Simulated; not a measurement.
# Th₃P₄ and a variant

Base: an entry of the Crystallography Open Database (COD), ions relaxed with r2SCAN at fixed cell.

```
CELL_PARAMETERS angstrom
-4.30850 4.30850 4.30850
4.30850 -4.30850 4.30850
4.30850 4.30850 -4.30850
ATOMIC_POSITIONS crystal
Th 0.25000 0.62500 0.37500
Th 0.37500 0.25000 0.62500
Th 0.75000 0.87500 0.12500
Th 0.12500 0.75000 0.87500
Th 0.62500 0.37500 0.25000
Th 0.87500 0.12500 0.75000
P 0.15657 0.15657 0.15657
P 0.84343 0.50000 0.00000
P 0.50000 0.00000 0.34343
P 0.00000 0.84343 0.50000
P 0.34343 0.50000 0.00000
P 0.65657 0.65657 0.65657
P 0.00000 0.34343 0.50000
P 0.50000 0.00000 0.84343
```

Atom numbers follow the list; atoms alike are taken as one site, whose name carries the number of the first.

Method: Kohn–Sham DFT, r2SCAN, plane waves and PAW, scalar-relativistic, 500 eV cutoff, Γ-centred 5×5×5 k-points, Fermi–Dirac smearing 0.02 eV.

Problem. Variant: equal xy, yz and zx engineering shear strains of -1 %, ions at fixed fractional positions. What happens to the gradients (10²¹ V/m²)?

Solution. 

```json
{"site": "Th", "atoms": "1, 2, 3, 4, 5, …", "V_zz base": "2.42", "η base": "0.00", "V_zz variant": "2.74", "η variant": "0.96"}
{"site": "P7", "atoms": "7, 12", "V_zz base": "-0.48", "η base": "0.00", "V_zz variant": "-0.58", "η variant": "0.00"}
{"site": "P8", "atoms": "8, 9, 10, 11, 13, …", "V_zz base": "-0.48", "η base": "0.00", "V_zz variant": "-0.53", "η variant": "0.39"}
```

The largest change of V_zz is on Th, from 2.42 to 2.74. In per cent, |V_zz| changes by +13 on Th (all sites that start above 0.5). Where |V_zz| stays above 0.1, η moves most on Th, from 0.00 to 0.96. The number of symmetry-distinct sites goes from 2 to 3.

Spin–orbit coupling is left out, which shifts gradients on Th by tens of per cent. With a gap of 0.5 eV on this mesh, small gradients can still move by 0.1 × 10²¹ V/m² or more as the k-mesh gets denser.

Timing: of two timed runs behind this (inputs of 14 atoms), the shorter took 2.8 min of wall time and the longer 4.2 min, on one thread of Arm Neoverse V1. Launch command: `dft run input.yaml --threads 1 --pin off --max-ram 3072MiB --backend cpu --events-out ev --progress --plain --runs-dir out`. The hosts were shared, and the program was a development build.
